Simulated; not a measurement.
NiPt:

```
Pt Ni
1.0
     2.70994    0.00000    0.00000
     0.00000    2.70994    0.00000
     0.00000    0.00000    3.57832
Pt Ni
1 1
Direct
  0.00000 0.00000 0.00000
  0.50000 0.50000 0.50000
```

The cell comes from a database or a generator and needn't be the stable form of this composition.

```yaml
Program: an electronic-structure code
Task: single point
Functional: PBEsol
Potentials_or_basis: built-in PAW
Cutoff: "420 eV (not typed: the program's choice for these potentials)"
k_mesh: 10 × 10 × 8
Occupations: fermi-dirac, width 0.05 eV
Spin: collinear spin, ferromagnetic start
Starting_moments: "[0.0, 1.0] μB"
```

On this cell: pressure -5.4 GPa; largest force under 0.003 eV/Å; net moment 1.10 μB per cell; site moments Pt +0.36; Ni +0.76 μB; band gap on the k mesh none (metal or under the smearing width).

The same run follows on a disturbed copy (atoms moved at random, drawn with an rms of 0.05 Å):

```
Pt Ni
1.0
     2.70994    0.00000    0.00000
     0.00000    2.70994    0.00000
     0.00000    0.00000    3.57832
Pt Ni
1 1
Cartesian
  -0.0156 0.0313 0.0355
  1.3395 1.3297 1.8223
```

Problem. What changes?

Solution. The energy (extrapolated to zero smearing) moves by +4.2 meV/atom; pressure -5.2 GPa; largest force 0.296 eV/Å; net moment 1.10 μB per cell; site moments Pt +0.36; Ni +0.77 μB; band gap on the k mesh none (metal or under the smearing width).

Forces on the atoms (eV/Å):
```
Pt   0.001 -0.296 -0.022
Ni  -0.001  0.296  0.022
```

Stress tensor (GPa, compression positive):
```
-5.35  0.00  0.00
 0.00 -5.51  0.02
 0.00  0.02 -4.65
```

Caveats: the PAW data sets come from PBE, with cores solved anew for the run's functional, which leaves a small shift of forces and pressure.

Run times: of two timed runs behind this (PBEsol single point; inputs of 2 atoms), the shorter took 12 s of wall time and the longer 78 s, on one thread of Intel Xeon at 2.3 GHz. Launch command: `dft run input.yaml --threads 1 --pin off --max-ram 3584MiB --backend cpu --events-out ev --progress --plain --runs-dir out`. The hosts were shared, so the times are rough. The program was a development build.
